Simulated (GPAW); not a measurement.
Runs of GPAW 26.7.0 on GaN. The structure is hexagonal, space group P6_3mc (No. 186). The conventional cell has a = 3.180 Å, b = 3.180 Å, c = 5.166 Å, α = 90.00°, β = 90.00°, γ = 120.00°. Ga (site symmetry 3m) is surrounded by 4 N at 1.94 to 1.95 Å. N (site symmetry 3m) is surrounded by 4 Ga at 1.94 to 1.95 Å. 

```tsv
task	level	potentials or basis	cell	k mesh	cutoff (eV)	smearing	maxiter	convergence	optimizer	fmax	max steps	mesh quality	gap on the mesh (eV)	pressure (GPa)
single point	PBE	GPAW PAW data sets (gpaw-data 1.2.1), pw	as given	8 × 8 × 4	600	fermi-dirac 0.05 eV	120	default	-	-	-	not flagged	2.05	9.7
relaxation of cell and atoms	PBEsol	PAW data sets generated in the run's folder for this functional, pw	relaxed to 10 GPa	7 × 7 × 4	800	fermi-dirac 0.05 eV	150	density=1e-05 forces=0.0001	BFGS	0.02 eV/Å	60	not flagged	(b)	10.0
relaxation of cell and atoms	PBEsol	PAW data sets generated in the run's folder for this functional, pw	relaxed	7 × 7 × 4	800	fermi-dirac 0.05 eV	150	density=1e-05 forces=0.0001	BFGS	0.02 eV/Å	60	not flagged	(a)	0.0
relaxation of cell and atoms	PBEsol	PAW data sets generated in the run's folder for this functional, pw	relaxed to 20 GPa	7 × 7 × 4	800	fermi-dirac 0.05 eV	150	density=1e-05 forces=0.0001	BFGS	0.02 eV/Å	60	not flagged	2.33	20.0
```

Alike in all rows: no spin polarisation.

Q: Estimate the missing entries.

A: (a) 1.75; (b) 2.07.

Caveats: the real-space grid changes only in steps as the cell moves (some runs); the cutoff is short for stress and forces, so pressures can be off by a GPa or more (some runs).

A k mesh can miss the band edges, and the runs leave out spin-orbit coupling on Ga.

Wall times with 4 atoms in the input: PBE single point, 39 s on one thread of Intel Xeon at 2.5 GHz (Skylake/Cascade Lake); PBEsol cell relaxation (3 runs), 87 s to 1.9 min each on one thread of Arm Neoverse V2. Each time covers all that its run computed. The hosts were shared with other jobs.
